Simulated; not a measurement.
Does relaxation matter for the field gradients of Ba5V3ClO12?

Start: a refined structure from the COD, atoms as given.

Space group P6_3/m (No. 176); a = 10.5565, c = 7.7584 Å, γ = 120.00°.

```
site  Wyckoff  site symmetry       x       y       z
 Ba1       4f            3..  0.3333  0.6667  0.9992
 Ba5       6h            m..  0.2569  0.0111  0.2500
   V       6h            m..  0.3711  0.4051  0.2500
  Cl       2b           -3..  0.0000  0.0000  0.0000
 O19       6h            m..  0.4697  0.5934  0.2500
 O25       6h            m..  0.4809  0.3274  0.2500
 O31      12i              1  0.2597  0.3541  0.0750
```

One atom of each set is listed.

Computed with an electronic-structure code: DFT, PBE, plane waves and PAW, scalar-relativistic, 420 eV cutoff, Γ-centred 3×3×3 k-points, Fermi–Dirac smearing 0.02 eV.

The largest force at the start is 0.57 eV/Å. Relaxing the ions at fixed cell moves them by 0.018 Å at most (atom 36, O) and 0.014 Å rms.

```json
{"site": "Ba1", "moved (Å)": "0.001", "first shell before": "9 O at 2.73–3.05 Å", "first shell after": "9 O at 2.73–3.04 Å", "V_zz before (10²¹ V/m²)": "-6.74", "η before": "0.00"}
{"site": "Ba5", "moved (Å)": "0.017", "first shell before": "6 O at 2.60–2.97 Å, 2 Cl at 3.29 Å", "first shell after": "6 O at 2.59–2.98 Å, 2 Cl at 3.28 Å", "V_zz before (10²¹ V/m²)": "-9.54", "η before": "0.69"}
{"site": "V", "moved (Å)": "0.003", "first shell before": "4 O at 1.70–1.72 Å", "first shell after": "4 O at 1.71–1.73 Å", "V_zz before (10²¹ V/m²)": "-2.39", "η before": "0.19"}
{"site": "Cl", "moved (Å)": "0.000", "first shell before": "6 Ba at 3.29 Å", "first shell after": "6 Ba at 3.28 Å", "V_zz before (10²¹ V/m²)": "2.58", "η before": "0.00"}
{"site": "O19", "moved (Å)": "0.008", "first shell before": "1 V at 1.72 Å", "first shell after": "1 V at 1.73 Å", "V_zz before (10²¹ V/m²)": "1.30", "η before": "0.18"}
{"site": "O25", "moved (Å)": "0.016", "first shell before": "1 V at 1.72 Å", "first shell after": "1 V at 1.73 Å", "V_zz before (10²¹ V/m²)": "-1.42", "η before": "0.40"}
{"site": "O31", "moved (Å)": "0.018", "first shell before": "1 V at 1.70 Å", "first shell after": "1 V at 1.71 Å", "V_zz before (10²¹ V/m²)": "-1.09", "η before": "0.64"}
```

Task: What are V_zz and η after the relaxation?

Result: 

| site | V_zz after | η after | change of V_zz |
| --- | --- | --- | --- |
| Ba1 | -6.26 | 0.00 | +0.48 |
| Ba5 | -9.57 | 0.70 | -0.03 |
| V | -2.46 | 0.16 | -0.07 |
| Cl | 2.60 | 0.00 | +0.02 |
| O19 | 1.39 | 0.10 | +0.09 |
| O25 | -1.42 | 0.53 | 0.00 |
| O31 | -1.18 | 0.62 | -0.09 |

The largest change of V_zz is on Ba1, from -6.74 to -6.26. In per cent, |V_zz| changes by -7 to 0 on Ba, +3 on V, +1 on Cl, 0 to +8 on O (all sites that start above 0.5).

Without spin–orbit coupling (the program notes it for Ba) the gradients can shift by some per cent, and by up to a factor of two, as the program warns.

Time and hardware: of two timed runs behind this (inputs of 42 atoms), the shorter needed 44 s of wall time and the longer 2 min, on one thread of AMD EPYC 9R45 (Zen 5). Launch command: `dft run input.yaml --threads 1 --pin off --max-ram 3072MiB --backend cpu --events-out ev --progress --plain --runs-dir out`. The hosts were shared, so the times are rough. The program was a development build.
